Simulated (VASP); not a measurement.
WO3:

```
W O
1.0
     5.30310    0.00000    0.00000
     0.00000    5.30310    0.00000
     0.00000    0.00000    3.93480
W O
2 6
Direct
  0.00000 0.50000 0.06640
  0.50000 0.00000 0.93360
  0.00000 0.50000 0.50600
  0.50000 0.00000 0.49400
  0.25000 0.25000 0.00000
  0.75000 0.25000 0.00000
  0.75000 0.75000 0.00000
  0.25000 0.75000 0.00000
```

Base run:

| Property | Result |
| --- | --- |
| Program | VASP 6.6.1 |
| Functional | PBE |
| Potentials or basis | VASP PAW PBE potentials, release 64 (W_sv, O) |
| Cutoff | 520 eV |
| k mesh | 4 × 4 × 5 |
| Occupations | fermi-dirac, width 0.05 eV |
| Spin | no spin polarisation |

Its results: band gap on the k mesh 0.62 eV, indirect (least direct gap 0.63 eV); pressure 9.6 GPa; largest force 1.542 eV/Å.

Q: After a change of settings the same cell gave: band gap on the k mesh 0.66 eV, indirect (least direct gap 0.67 eV); pressure 13.0 GPa; largest force 1.535 eV/Å. Which change was it?
A. functional from PBE to PBEsol
B. functional from PBE to revPBE
C. functional from PBE to RPBE
D. functional from PBE to LDA; potentials or basis from VASP PAW PBE potentials, release 64 (W_sv, O) to VASP PAW LDA potentials, release 64 (W_sv, O)

A: C.

RPBE binds less tightly than PBE, so the same cell stands under more pressure.

Caveats: spin-orbit coupling is left out, which moves the levels of the heavy elements; the cell was measured hot, at 1200 K; forces of over 1 eV/Å show positions far from the minimum, so gaps and moduli don't describe the material at rest (some runs); the PAW data sets were made with another functional, which shifts forces and pressure a little (some runs).

Wall-clock times with 8 atoms in the input: LDA band structure, 4.9 min; PBE band structure, 5.2 min; PBEsol band structure, 5.5 min; revPBE band structure, 5.8 min; RPBE band structure, 6.1 min. They ran on one MPI rank of Intel Xeon Platinum 8259CL (Skylake/Cascade Lake). Launch command: `mpirun -np 1 vasp_std > vasp.out`. Each time covers all that its run computed. The hosts were shared, so the times are rough.
